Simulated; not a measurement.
**AlP: a single-point run**

Aim: a sound single-point run of AlP. The structure is shown as the input types it.

The COD entry's cell or inner coordinates are ideal or old and differ from later refinements, so a difference from it is no clean test against experiment.

Program: an electronic-structure code. Level of theory: density functional or hybrid calculation with the settings of its input, plane waves (as first typed). These are calculated values, not measurements.

1 further run of the same task is left out (for a known fault of the program).

### 1 The system as given

Symmetry: F-43m, No. 216, cubic system. Conventional cell: a = 5.479 Å, b = 5.479 Å, c = 5.479 Å, α = 90.00°, β = 90.00°, γ = 90.00°. Around Al (site symmetry -43m) lie 4 P at 2.37 Å. P (site symmetry -43m) has 4 Al at 2.37 Å as nearest neighbours.

As a file:

```cif
data_structure
_symmetry_space_group_name_H-M 'P 1'
_symmetry_Int_Tables_number 1
_cell_length_a 3.8739
_cell_length_b 3.8739
_cell_length_c 3.8739
_cell_angle_alpha 60.000
_cell_angle_beta 60.000
_cell_angle_gamma 60.000
_cell_volume 41.11
loop_
_atom_site_label
_atom_site_type_symbol
_atom_site_fract_x
_atom_site_fract_y
_atom_site_fract_z
_atom_site_occupancy
Al1 Al 0.00000 0.00000 0.00000 1
P1 P 0.25000 0.25000 0.25000 1
```

### 2 Running it

input.yaml

```yaml
crystal:
  lattice:
    - [0.0, 2.7392607939, 2.7392607939]
    - [2.7392607939, 0.0, 2.7392607939]
    - [2.7392607939, 2.7392607939, 0.0]
  atoms:
    - { symbol: Al, position: [0.0, 0.0, 0.0] }
    - { symbol: P, position: [0.25, 0.25, 0.25] }
kpoints:
  mp_grid: { grid: [6, 6, 6] }
hamiltonian:
  xc: pbesol
scf:
  occupations: { method: gaussian, width: 1.5 }
  n_extra_bands: 4
output:
  forces: true
  stress: true
  eigenvalues: true
```

The run is started by

```console
$ dft run input.yaml --threads 4 --pin off --max-ram 3686MiB --backend cpu --events-out ev --progress --plain --runs-dir out
```

**Question.** How will this run end, and is anything wrong with its input?

The program finished normally. That alone doesn't make the input a sound one.

The suspect setting: scf.occupations.method is gaussian; scf.occupations.width is 1.5. A smearing this wide moves electrons out of filled levels into empty ones.

The test: delete scf.occupations.width (the default then holds) and set scf.occupations.method to fixed.

Time and hardware: of two timed runs behind this (inputs of 2 atoms), the shorter needed 1 s of wall time and the longer 1.1 s, on 4 threads (processor not recorded). Of these: PBEsol single point, 1.1 s. The program was a development build.
